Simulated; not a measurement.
Input and command of a plane-wave DFT calculation:

```yaml
crystal:
  lattice:
    - [0.0, 1.9408949621, 1.9408949621]
    - [1.9408949621, 0.0, 1.9408949621]
    - [1.9408949621, 1.9408949621, 0.0]
  atoms:
    - { symbol: Au, position: [0.0, 0.0, 0.0] }
basis:
  ecutwfc: 420
kpoints:
  mp_grid: { grid: [8, 8, 8] }
hamiltonian:
  xc: pbesol
scf:
  occupations: { method: gaussian, width: 0.1 }
output:
  forces: true
  stress: true
  eigenvalues: true
```

```bash
dft run input.yaml --threads 1 --pin off --max-ram 2560MiB --backend cpu --events-out ev --progress --plain --runs-dir out
```

Processor: Intel(R) Xeon(R) 6975P-C (Granite Rapids), 1 thread, on a host shared with other jobs.

Task: Estimate time, memory and problem size.

Result: About 0.51 s on 1 thread of Intel(R) Xeon(R) 6975P-C (Granite Rapids) (shared host), peak memory 0.28 GiB. It solves 14 bands at 29 k points (the mesh reduced by the symmetry that the task leaves, which can be less than the crystal's) with about 283 plane waves, in 6 SCF iterations.
